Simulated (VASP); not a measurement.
Set up this calculation in VASP 6.6.1, as the native input.

```yaml
Task: single point
Functional: PBE
Potentials_or_basis: VASP PAW PBE potentials, release 64 (Se, Ni)
Cutoff: 520 eV
k_mesh: 6 × 6 × 6
Occupations: fermi-dirac, width 0.05 eV
Spin: collinear spin, ferromagnetic start
Starting_moments: "[0.0, 0.0, 1.0, 1.0, 1.0] μB"
Further_INCAR_settings: ALGO = Normal; EDIFF = 1e-07; NBANDS = 33
```

The structure of Ni3Se2 lies in POSCAR:

```
Ni3Se2
1.0
    3.0150907970      1.7407634833      2.4200351199
   -3.0150907970      1.7407634833      2.4200351199
    0.0000000000     -3.4815269665      2.4200351199
Se Ni
2 3
Direct
    0.7500000000      0.7500000000      0.7500000000
    0.2500000000      0.2500000000      0.2500000000
    0.2500000000      0.7500000000      0.5000000000
    0.7500000000      0.5000000000      0.2500000000
    0.5000000000      0.2500000000      0.7500000000
```

The input as run:

INCAR

```
PREC = Accurate
ENCUT = 520
EDIFF = 1E-7
ISMEAR = -1
SIGMA = 0.05
LREAL = False
LASPH = True
NELM = 100
ALGO = Normal
ISIF = 2
LWAVE = False
LCHARG = False
ISPIN = 2
MAGMOM = 0 0 1 1 1
LORBIT = 11
LMAXMIX = 4
GGA = PE
NBANDS = 33
```

KPOINTS

```
Automatic mesh
0
Gamma
  6 6 6
```

Potentials or basis: VASP PAW PBE potentials, release 64 (Se, Ni).

Command:

```bash
$ cat potpaw_PBE.64/Se/POTCAR potpaw_PBE.64/Ni/POTCAR > POTCAR
$ mpirun -np 1 vasp_std > vasp.out
```

It gave:

```json
{
  "Pressure": "2.1 GPa",
  "Largest force": "0.515 eV/Å",
  "Band gap on the k mesh": "none (metal or under the smearing width)",
  "Net moment": "0.00 μB per cell",
  "Valence electrons inside the program's atomic spheres": "Se 3.87; Ni 9.36"
}
```

Caveat: the cell's inner coordinates are idealised or old, which leaves forces on the atoms.

Run time: 2.1 min on 1 thread of Intel(R) Xeon(R) Platinum 8488C (Sapphire Rapids) (shared host), peak memory 0.27 GiB.
